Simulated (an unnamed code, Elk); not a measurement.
**InHg: a sweep of one setting**

```
In Hg
1.0
     1.78600    1.03115    4.38933
    -1.78600    1.03115    4.38933
     0.00000   -2.06230    4.38933
In Hg
1 1
Direct
  0.50000 0.50000 0.50000
  0.00000 0.00000 0.00000
```

Atom numbers follow the list: In1, Hg2.

The cell is COD entry 2106113, as deposited and not checked against the literature; nothing was relaxed.

No spin–orbit coupling, which matters for the heavy atoms here.

Sphere radii of the base run: In 2.53, Hg 2.72 bohr.

Level of theory: DFT, PBE, all-electron APW+lo, Dirac cores, scalar-relativistic bands in Elk 11.2.3 with local patches.

Numerical set-up: a Γ-centred 11×11×11 k mesh, Fermi–Dirac smearing of 0.0272 eV, R·Kmax = 8 on the mean sphere radius, lmax = 10, no spin polarisation; the unnamed code's LAPW agrees with Elk's plain run of this crystal in finding no gap (where the two part, Elk's levels and gaps are left out). One setting is then changed at a time.

```csv
smearing,free energy less the base's (meV/atom),Vzz Hg2 (10²¹ V/m²),In1 1s below the Fermi level (eV),charge in the sphere of In1 (e),loops,basis size at Γ
Fermi–Dirac 0.0272 eV (base),0.0,-18.77,27733.37,47.174,18,205
Gaussian 0.0272 eV,0.7,-18.55,27733.37,47.174,18,205
Fermi–Dirac 0.136 eV,-12.6,-18.85,27733.37,47.173,18,205
Fermi–Dirac 0.272 eV,-48.8,-18.54,27733.37,47.173,18,205
Fermi–Dirac 0.00544 eV,0.8,-18.36,27733.37,47.174,18,205
```

Wall times with 2 atoms in the input: unnamed code, 68 s, on one thread of Arm Neoverse V1 or Arm Neoverse V2 (where recorded). Some hosts were shared with other jobs. The unnamed code was a development build.
